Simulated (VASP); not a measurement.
# GaAs (F-43m) in VASP: a series of runs

The runs below take GaAs through density of states, with BLYP+D4, r2SCAN0+rVV10.

All numbers are computed with VASP 6.6.1; they aren't measurements. Logs are shortened: lines on timing, memory, paths and dates and some standing lists are left out, and cuts for length are marked.

**Experimental background.**

“Evidence of valence band perturbations in GaAsN/GaAs(001): A combined variable-angle spectroscopic ellipsometry and modulated photoreflectance investigation”, 2008, arxiv:0805.2212 reports, for a bulk crystal of GaAs at 300 K: band gap 1.418 ± 0.005 eV (direct).

The runs below are set against these values where they give the same quantity.

## Step 1: Starting point

The structure is cubic, space group F-43m (No. 216). The conventional cell has a = 5.654 Å, b = 5.654 Å, c = 5.654 Å, α = 90.00°, β = 90.00°, γ = 90.00°. As (site symmetry -43m) is surrounded by 4 Ga at 2.45 Å. Ga (site symmetry -43m) has 4 As at 2.45 Å as nearest neighbours.

## Step 2: Density of states, BLYP+D4

Contents of run.py:

```python
from ase.calculators.vasp import Vasp
from ase.dft.dos import DOS
from ase.io import read

atoms = read('POSCAR')
calc = Vasp(
    directory='calc',
    xc='blyp',
    pp='PBE',
    setups={'base': 'minimal', 'Ga': '_h'},
    prec='Accurate',
    encut=900,
    ediff=1e-07,
    ismear=0,
    sigma=0.05,
    lreal=False,
    lasph=True,
    nelm=80,
    algo='Fast',
    isif=2,
    lwave=False,
    lcharg=False,
    ivdw=13,
    vdw_s6=1.0,
    vdw_s8=2.34076671,
    vdw_a1=0.44488865,
    vdw_a2=4.0933009,
    lorbit=11,
    kpts=[8, 8, 8],
    gamma=True,
    nbands=16,
)
atoms.calc = calc

print('energy (eV):', atoms.get_potential_energy())
print('free energy (eV):', atoms.get_potential_energy(force_consistent=True))
print('forces (eV/A):')
print(atoms.get_forces())
print('stress (eV/A^3, Voigt):', atoms.get_stress())
print('Fermi level (eV):', calc.get_fermi_level())
dos = DOS(calc, width=0.2, window=(-10, 10), npts=301)
print('E - E_F (eV), DOS (1/eV)')
for e, g in zip(dos.get_energies(), dos.get_dos()):
    print(f'{e:8.3f} {g:10.4f}')
```

Contents of POSCAR:

```
GaAs
1.0
    0.0000000000      2.8268500000      2.8268500000
    2.8268500000      0.0000000000      2.8268500000
    2.8268500000      2.8268500000      0.0000000000
As Ga
1 1
Direct
    0.7500000000      0.7500000000      0.7500000000
    0.0000000000      0.0000000000      0.0000000000
```

Potentials or basis: VASP PAW PBE potentials, release 64 (As, Ga_h).

Command:

```console
$ python run.py
```

Output:

```text
energy (eV): -8.48857486
free energy (eV): -8.48857486
forces (eV/A):
[[ 0.  0.  0.]
 [-0. -0. -0.]]
stress (eV/A^3, Voigt): [-0.00675002 -0.00675002 -0.00675002 -0.          0.         -0.        ]
Fermi level (eV): 5.1763757
E - E_F (eV), DOS (1/eV)
 -10.000     0.0025
  -9.933     0.0005
  -9.867     0.0001
  -9.800     0.0000
  -9.733     0.0000
  -9.667     0.0000
  -9.600     0.0000
  -9.533     0.0000
  -9.467     0.0000
  -9.400     0.0000
  -9.333     0.0000
  -9.267     0.0000
  -9.200     0.0000
  -9.133     0.0000
  -9.067     0.0000
  -9.000     0.0000
  -8.933     0.0000
  -8.867     0.0000
  -8.800     0.0000
  -8.733     0.0000
  -8.667     0.0000
  -8.600     0.0000
  -8.533     0.0000
  -8.467     0.0000
  -8.400     0.0000
  -8.333     0.0000
  -8.267     0.0000
  -8.200     0.0000
  -8.133     0.0000
  -8.067     0.0000
  -8.000     0.0000
  -7.933     0.0000
  -7.867     0.0000
  -7.800     0.0000
  -7.733     0.0000
  -7.667     0.0000
  -7.600     0.0000
  -7.533     0.0001
  -7.467     0.0006
  -7.400     0.0025
  -7.333     0.0089
  -7.267     0.0267
  -7.200     0.0687
  -7.133     0.1544
  -7.067     0.3089
  -7.000     0.5565
  -6.933     0.9027
  -6.867     1.3084
  -6.800     1.6806
  -6.733     1.9081
  -6.667     1.9282
  -6.600     1.7646
  -6.533     1.5038
  -6.467     1.2385
  -6.400     1.0329
  -6.333     0.9175
  -6.267     0.8890
  -6.200     0.9041
  -6.133     0.8923
  -6.067     0.8018
  -6.000     0.6417
  -5.933     0.4706
  -5.867     0.3478
  -5.800     0.3026
  -5.733     0.3345
  -5.667     0.4158
  -5.600     0.4925
  -5.533     0.5079
  -5.467     0.4413
  -5.400     0.3255
  -5.333     0.2223
  -5.267     0.1827
  -5.200     0.2210
  -5.133     0.3135
  -5.067     0.4118
  -5.000     0.4657
  -4.933     0.4471
  -4.867     0.3626
  -4.800     0.2473
  -4.733     0.1426
  -4.667     0.0759
  -4.600     0.0539
  -4.533     0.0695
  -4.467     0.1071
  -4.400     0.1453
  -4.333     0.1669
  -4.267     0.1765
  -4.200     0.2090
  -4.133     0.3140
  -4.067     0.5233
  -4.000     0.8189
  -3.933     1.1224
  -3.867     1.3201
  -3.800     1.3287
  -3.733     1.1635
  -3.667     0.9462
  -3.600     0.8293
  -3.533     0.9002
  -3.467     1.1401
  -3.400     1.4492
  -3.333     1.6962
  -3.267     1.7649
  -3.200     1.6046
  -3.133     1.2726
  -3.067     0.9217
  -3.000     0.7128
  -2.933     0.7181
  -2.867     0.9011
  -2.800     1.1754
  -2.733     1.4662
  -2.667     1.7199
  -2.600     1.8839
  -2.533     1.9200
  -2.467     1.8437
  -2.400     1.7265
  -2.333     1.6371
  -2.267     1.5861
  -2.200     1.5436
  -2.133     1.5026
  -2.067     1.4888
  -2.000     1.4987
  -1.933     1.4689
  -1.867     1.3480
  -1.800     1.1780
  -1.733     1.0640
  -1.667     1.0705
  -1.600     1.1791
  -1.533     1.3280
  -1.467     1.4506
  -1.400     1.4784
  -1.333     1.3604
  -1.267     1.1089
  -1.200     0.8126
  -1.133     0.5854
  -1.067     0.4938
  -1.000     0.5184
  -0.933     0.5731
  -0.867     0.5696
  -0.800     0.4823
  -0.733     0.3597
  -0.667     0.2740
  -0.600     0.2594
  -0.533     0.2919
  -0.467     0.3170
  -0.400     0.2965
  -0.333     0.2333
  -0.267     0.1575
  -0.200     0.0952
  -0.133     0.0543
  -0.067     0.0304
   0.000     0.0180
   0.067     0.0130
   0.133     0.0120
   0.200     0.0116
   0.267     0.0100
   0.333     0.0073
   0.400     0.0051
   0.467     0.0057
   0.533     0.0118
   0.600     0.0262
   0.667     0.0505
   0.733     0.0814
   0.800     0.1102
   0.867     0.1263
   0.933     0.1266
   1.000     0.1210
   1.067     0.1270
   1.133     0.1562
   1.200     0.2036
   1.267     0.2520
   1.333     0.2875
   1.400     0.3125
   1.467     0.3423
   1.533     0.3920
   1.600     0.4722
   1.667     0.5995
   1.733     0.7964
   1.800     1.0649
   1.867     1.3627
   1.933     1.6123
   2.000     1.7370
   2.067     1.7004
   2.133     1.5321
   2.200     1.3136
   2.267     1.1290
   2.333     1.0294
   2.400     1.0248
   2.467     1.0828
   2.533     1.1501
   2.600     1.2125
   2.667     1.3229
   2.733     1.5234
   2.800     1.7480
   2.867     1.8561
   2.933     1.7803
   3.000     1.5954
   3.067     1.4244
   3.133     1.3122
   3.200     1.2126
   3.267     1.0661
   3.333     0.8590
   3.400     0.6230
   3.467     0.4053
   3.533     0.2429
   3.600     0.1555
   3.667     0.1553
   3.733     0.2594
   3.800     0.4857
   3.867     0.8230
   3.933     1.2001
   4.000     1.4924
   4.067     1.5910
   4.133     1.4915
   4.200     1.3207
   4.267     1.2628
   4.333     1.4360
   4.400     1.7984
   4.467     2.1497
   4.533     2.2537
   4.600     2.0104
   4.667     1.5296
   4.733     1.0339
   4.800     0.6945
   4.867     0.5587
   4.933     0.6010
   5.000     0.7994
   5.067     1.1438
   5.133     1.5890
   5.200     2.0297
   5.267     2.3337
   5.333     2.3995
   5.400     2.1995
   5.467     1.8019
   5.533     1.3605
   5.600     1.0405
   5.667     0.9147
   5.733     0.9290
   5.800     0.9869
   5.867     1.0607
   5.933     1.2027
   6.000     1.4473
   6.067     1.7236
   6.133     1.8835
   6.200     1.8167
   6.267     1.5330
   6.333     1.1408
   6.400     0.7691
   6.467     0.5138
   6.533     0.4252
   6.600     0.5008
   6.667     0.6731
   6.733     0.8278
   6.800     0.8717
   6.867     0.7967
   6.933     0.6679
   7.000     0.5548
   7.067     0.4847
   7.133     0.4504
   7.200     0.4399
   7.267     0.4650
   7.333     0.5708
   7.400     0.8076
   7.467     1.1692
   7.533     1.5550
   7.600     1.8132
   7.667     1.8420
   7.733     1.6548
   7.800     1.3506
   7.867     1.0377
   7.933     0.7917
   8.000     0.6612
   8.067     0.6803
   8.133     0.8623
   8.200     1.1770
   8.267     1.5418
   8.333     1.8424
   8.400     1.9772
   8.467     1.9026
   8.533     1.6535
   8.600     1.3239
   8.667     1.0162
   8.733     0.7935
   8.800     0.6685
   8.867     0.6221
   8.933     0.6339
   9.000     0.7072
   9.067     0.8718
   9.133     1.1436
   9.200     1.4684
   9.267     1.7260
   9.333     1.8166
   9.400     1.7509
   9.467     1.6451
   9.533     1.6118
   9.600     1.6497
   9.667     1.6533
   9.733     1.5355
   9.800     1.3280
   9.867     1.1523
   9.933     1.1113
  10.000     1.2150
```

It took 99 s on 1 thread of Intel Xeon Platinum 8488C (Sapphire Rapids), shared host; peak memory 0.26 GiB.

Results:

| Item | Value |
| --- | --- |
| Free energy | -8.4886 eV |
| Pressure | 1.1 GPa |
| Band gap on the k mesh | 0.40 eV, direct |
| Valence electrons inside the program's atomic spheres | As 2.87; Ga 10.66 |
| Dispersion energy per atom | -0.797 eV |

Levels at points of the mesh, in eV from the valence-band top:
```tsv
k point	band 6	band 7	band 8	band 9	band 10	band 11	band 12	band 13
(0.00, 0.00, 0.00)	-12.73	0.00	0.00	0.00	0.40	3.76	3.76	3.76
(0.50, 0.00, 0.00)	-11.00	-6.62	-1.13	-1.13	0.99	4.71	4.71	7.98
(0.50, 0.50, 0.00)	-10.26	-6.84	-2.65	-2.65	1.63	1.74	10.09	10.09
```

States per cell in windows of 0.5 eV (zero at the valence-band top; states under -8 eV left out):
```csv
from (eV),total,As1_p,Ga2_p,Ga2_s,As1_s,As1_d,Ga2_d
-8.0,0.00,0.00,0.00,0.00,0.00,0.00,0.00
-7.5,0.00,0.00,0.00,0.00,0.00,0.00,0.00
-7.0,0.20,0.03,0.00,0.05,0.00,0.00,0.00
-6.5,0.86,0.13,0.01,0.19,0.03,0.00,0.00
-6.0,0.31,0.05,0.01,0.06,0.03,0.00,0.00
-5.5,0.19,0.03,0.00,0.03,0.02,0.00,0.00
-5.0,0.19,0.03,0.01,0.03,0.02,0.00,0.00
-4.5,0.05,0.01,0.00,0.01,0.01,0.00,0.00
-4.0,0.40,0.10,0.03,0.02,0.01,0.00,0.00
-3.5,0.58,0.15,0.04,0.01,0.01,0.00,0.00
-3.0,0.56,0.16,0.05,0.00,0.00,0.00,0.00
-2.5,0.78,0.24,0.07,0.01,0.01,0.00,0.01
-2.0,0.80,0.26,0.07,0.01,0.01,0.00,0.01
-1.5,0.73,0.27,0.06,0.00,0.00,0.00,0.01
-1.0,0.23,0.09,0.02,0.00,0.00,0.00,0.00
-0.5,0.11,0.05,0.01,0.00,0.00,0.00,0.00
0.0,0.01,0.00,0.00,0.00,0.00,0.00,0.00
0.5,0.00,0.00,0.00,0.00,0.00,0.00,0.00
1.0,0.08,0.00,0.00,0.01,0.01,0.00,0.00
1.5,0.17,0.01,0.01,0.01,0.01,0.01,0.00
2.0,0.75,0.10,0.04,0.09,0.06,0.02,0.01
2.5,0.52,0.07,0.03,0.05,0.02,0.02,0.01
3.0,0.84,0.14,0.04,0.08,0.04,0.03,0.01
3.5,0.23,0.01,0.03,0.01,0.02,0.01,0.00
4.0,0.65,0.05,0.09,0.01,0.01,0.04,0.01
4.5,0.86,0.13,0.09,0.03,0.01,0.05,0.01
5.0,0.45,0.05,0.06,0.00,0.01,0.03,0.01
5.5,0.92,0.13,0.09,0.02,0.01,0.05,0.02
6.0,0.69,0.09,0.08,0.01,0.02,0.04,0.01
6.5,0.34,0.05,0.05,0.00,0.00,0.02,0.01
7.0,0.36,0.06,0.05,0.00,0.00,0.02,0.01
7.5,0.62,0.10,0.07,0.01,0.01,0.03,0.01
```

Caveat: the PAW data sets were made with another functional, which shifts forces and pressure a little.

## Step 3: Density of states, r2SCAN0+rVV10 (atoms moved at random, drawn with an rms of 0.02 Å)

Contents of POSCAR:

```
GaAs
3.9978
    0.000000000000      0.707101405773      0.707101405773
    0.707101405773      0.000000000000      0.707101405773
    0.707101405773      0.707101405773      0.000000000000
As Ga
1 1
Direct
    0.7450170000      0.7508990000      0.7511000000
    0.0008110000     -0.0020210000     -0.0028530000
```

Contents of INCAR.step1:

```
PREC = Accurate ; ENCUT = 520
EDIFF = 1E-5 ; ISMEAR = -5
SIGMA = 0.05 ; LREAL = F
LASPH = T ; NELM = 60
ALGO = Normal ; ISIF = 2
LWAVE = T ; LCHARG = F
NBANDS = 16 ; GGA = PE
```

Contents of INCAR.step2:

```
PREC = Accurate ; ENCUT = 520
EDIFF = 1E-6 ; ISMEAR = -5
SIGMA = 0.05 ; LREAL = F
LASPH = T ; NELM = 60
ALGO = Normal ; ISIF = 2
LWAVE = F ; LCHARG = F
METAGGA = R2SCAN ; LHFCALC = T
AEXX = 0.25 ; LMIXTAU = T
PRECFOCK = Fast ; HFRCUT = -1
LUSE_VDW = T ; IVDW_NL = 2
BPARAM = 11.95 ; CPARAM = 0.0093
LORBIT = 10 ; NBANDS = 16
ISTART = 1 ; NEDOS = 2001
```

Contents of KPOINTS:

```
regular mesh
0
Gamma
  4 4 4
```

Potentials or basis: VASP PAW PBE potentials, release 64 (As, Ga_d).

Command:

```console
$ cat potpaw_PBE.64/As/POTCAR potpaw_PBE.64/Ga_d/POTCAR > POTCAR
$ cp INCAR.step1 INCAR
$ mpirun -np 1 vasp_std > vasp.out
$ cp INCAR.step2 INCAR
$ mpirun -np 1 vasp_std > vasp.out
```

It took 7.9 min on 1 thread of Intel Xeon Platinum 8488C (Sapphire Rapids), shared host; peak memory 0.3 GiB.

It converged, with:

```yaml
Free_energy: -24.4306 eV
Pressure: -1.2 GPa
Largest_force: 0.220 eV/Å
Band_gap_on_the_k_mesh: 2.31 eV, direct
Valence_electrons_inside_the_program's_atomic_spheres: As 2.93; Ga 11.62
```

Forces in eV/Å, atoms in the order of the input:
```
As  -0.195  0.057  0.084
Ga   0.195 -0.057 -0.084
```

Stress tensor (GPa, compression positive):
```
-1.16 -0.22 -0.15
-0.22 -1.15  0.47
-0.15  0.47 -1.16
```

Levels at points of the mesh, in eV from the valence-band top:
```tsv
k point	band 5	band 6	band 7	band 8	band 9	band 10	band 11	band 12	band 13	band 14
(0.00, 0.00, 0.00)	-17.78	-14.46	-0.15	-0.05	0.00	2.31	5.31	5.34	5.40	9.52
(0.50, 0.00, 0.00)	-17.77	-12.44	-7.57	-1.37	-1.31	2.62	6.28	6.36	9.53	12.59
(0.00, 0.50, 0.00)	-17.77	-12.48	-7.45	-1.41	-1.30	2.55	6.20	6.36	9.50	12.65
(0.00, 0.00, 0.50)	-17.77	-12.48	-7.44	-1.41	-1.31	2.55	6.21	6.34	9.50	12.66
(0.50, 0.50, 0.50)	-17.77	-12.46	-7.51	-1.41	-1.29	2.58	6.21	6.38	9.52	12.63
(0.50, 0.50, 0.00)	-17.76	-11.62	-7.66	-3.10	-3.08	2.79	3.10	12.59	12.63	13.35
(0.00, 0.50, 0.50)	-17.76	-11.62	-7.65	-3.12	-3.06	2.79	3.10	12.57	12.65	13.35
(0.50, 0.00, 0.50)	-17.76	-11.62	-7.66	-3.09	-3.08	2.79	3.09	12.60	12.62	13.35
```

States per cell in windows of 1 eV (zero at the valence-band top; states under -8 eV left out):
| from (eV) | total | As1_p | Ga2_p | Ga2_s | As1_s | Ga2_d | As1_d |
| --- | --- | --- | --- | --- | --- | --- | --- |
| -8.0 | 0.57 | 0.09 | 0.01 | 0.20 | 0.02 | 0.00 | 0.00 |
| -7.0 | 0.86 | 0.15 | 0.03 | 0.27 | 0.05 | 0.01 | 0.00 |
| -6.0 | 0.33 | 0.06 | 0.02 | 0.09 | 0.03 | 0.01 | 0.00 |
| -5.0 | 0.17 | 0.03 | 0.01 | 0.04 | 0.02 | 0.00 | 0.00 |
| -4.0 | 1.41 | 0.41 | 0.22 | 0.03 | 0.01 | 0.02 | 0.01 |
| -3.0 | 1.38 | 0.45 | 0.23 | 0.01 | 0.00 | 0.03 | 0.01 |
| -2.0 | 1.11 | 0.41 | 0.18 | 0.00 | 0.00 | 0.03 | 0.01 |
| -1.0 | 0.18 | 0.07 | 0.03 | 0.00 | 0.00 | 0.01 | 0.00 |
| 0.0 | 0.00 | 0.00 | 0.00 | 0.00 | 0.00 | 0.00 | 0.00 |
| 1.0 | 0.00 | 0.00 | 0.00 | 0.00 | 0.00 | 0.00 | 0.00 |
| 2.0 | 0.10 | 0.00 | 0.01 | 0.02 | 0.01 | 0.00 | 0.00 |
| 3.0 | 1.31 | 0.09 | 0.12 | 0.21 | 0.10 | 0.04 | 0.05 |
| 4.0 | 0.58 | 0.06 | 0.04 | 0.06 | 0.02 | 0.03 | 0.02 |
| 5.0 | 0.53 | 0.07 | 0.07 | 0.05 | 0.01 | 0.02 | 0.03 |
| 6.0 | 1.70 | 0.28 | 0.24 | 0.15 | 0.02 | 0.06 | 0.09 |
| 7.0 | 1.68 | 0.18 | 0.39 | 0.04 | 0.05 | 0.07 | 0.10 |

Caveat: the k mesh is coarse (spacing up to 0.48 Å⁻¹), so the values aren't converged, least of all with exact exchange; the PAW data sets were made with another functional, which shifts forces and pressure a little. A k mesh can miss the band edges.

## Step 4: Against experiment

Step 2. A measured gap of GaAs is 1.418 eV (direct; 300 K; “Evidence of valence band perturbations in GaAsN/GaAs(001): A combined variable-angle spectroscopic ellipsometry and modulated photoreflectance investigation”, 2008, arxiv:0805.2212); the calculated 0.40 eV misses it by -1.02 eV. So large a miss can be the level of theory's own, or it may mean another phase, state or a wrong row. 3 values of this kind are on record (1.412 to 1.51 eV); this one was drawn at random among those near their median, those with a stated uncertainty first. Spin-orbit coupling on As, Ga is left out. The value is that of BLYP+D4, without temperature or zero-point motion. Semilocal functionals fall short of measured gaps as a rule.
